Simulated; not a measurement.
LiPd, space group P-6m2, a phonon calculation by finite displacements

Computed with the Python package of the program (0.2.0).

The script, `run_phonons.py`:
```python
"""Harmonic phonons of LiPd."""

from pathlib import Path

import dft as az
import numpy as np

SMEARING = "cold"
WIDTH_EV = 0.1
KGRID = (12, 12, 8)

vectors = np.array([
    [2.7673, 0.0, 0.0],
    [-1.38365, 2.39655, 0.0],
    [0.0, 0.0, 4.1306],
])
structure = (
    az.Lattice.of(vectors)
    .atom("Li", [0.0, 0.0, 0.0])
    .atom("Pd", [1 / 3, 2 / 3, 0.5])
)

# the k mesh has to be a multiple of the supercell
setup = (
    structure.calculation()
    .functional(az.Functional.LDA)
    .pseudopotentials("paw")
    .occupations(SMEARING, width=WIDTH_EV)
    .kpoints(*KGRID)
    .phonons("fd", supercell=2, temperatures=(0, 1000, 100))
)
outcome = setup.run(threads=1, pin="off", runs_dir="phonon_runs")
folder = Path(outcome.output_folder) / "results"
ph = outcome.phonons

for mode, w in enumerate(ph.gamma_omega_inv_cm, start=1):
    print(f"Gamma mode {mode:2d}: {w:8.1f} 1/cm  {w / 33.35641:7.3f} THz")
print(f"{ph.n_members} displaced supercells, sum-rule residual {ph.asr_residual_pre_ev_ang2:.1e} eV/A^2")
sums = ph.harmonic_sums
print(f"zero-point energy {1000 * sums.zero_point_energy_ev:.2f} meV per cell")
t, f_vib = np.asarray(sums.temperatures_k), np.asarray(sums.vibrational_free_energy_ev)
for temperature, value in zip(t, f_vib):
    print(f"T = {temperature:6.0f} K   F_vib = {1000 * value:9.2f} meV per cell")
```

```console
$ python run_phonons.py
DeckWarning: basis.ecutwfc = 420 eV, auto-derived from the records' recommended cutoffs: set by Li (normal level)
Gamma mode  1:      0.0 1/cm    0.000 THz
Gamma mode  2:      0.0 1/cm    0.000 THz
Gamma mode  3:      0.0 1/cm    0.000 THz
Gamma mode  4:    185.0 1/cm    5.545 THz
Gamma mode  5:    185.0 1/cm    5.545 THz
Gamma mode  6:    386.8 1/cm   11.597 THz
2 displaced supercells, sum-rule residual 1.5e-03 eV/A^2
zero-point energy 83.70 meV per cell
T =      0 K   F_vib =     83.70 meV per cell
T =    100 K   F_vib =     76.97 meV per cell
T =    200 K   F_vib =     46.32 meV per cell
T =    300 K   F_vib =     -4.75 meV per cell
T =    400 K   F_vib =    -71.31 meV per cell
T =    500 K   F_vib =   -150.03 meV per cell
T =    600 K   F_vib =   -238.71 meV per cell
T =    700 K   F_vib =   -335.77 meV per cell
T =    800 K   F_vib =   -440.07 meV per cell
T =    900 K   F_vib =   -550.75 meV per cell
T =   1000 K   F_vib =   -667.09 meV per cell
```
(Warnings from the package without file and line.)

Notes:
- The run is spin-unpolarised.
- The cell isn't relaxed first, so the values belong to this volume.
- The mesh is modest for a metal, so energies can be off by several to tens of meV an atom and pressures by half a GPa or more; differences at equal mesh fare better.
- A negative frequency stands for an imaginary mode.
- The starting cell is as deposited in a crystallographic database; the results hold for this polymorph, which needn't be the stable one.
- The structure is taken as given and the supercell is small; imaginary modes can come from an unrelaxed or unstable start. Phonons of metals also depend on mesh and smearing.
- Hardware and time: 3.6 min on 1 thread of Intel(R) Xeon(R) Platinum 8259CL CPU @ 2.50GHz (Skylake/Cascade Lake), on a shared host, peak memory 1.4 GiB.

(Lines on the test bed's own set-up are left out of the output.)
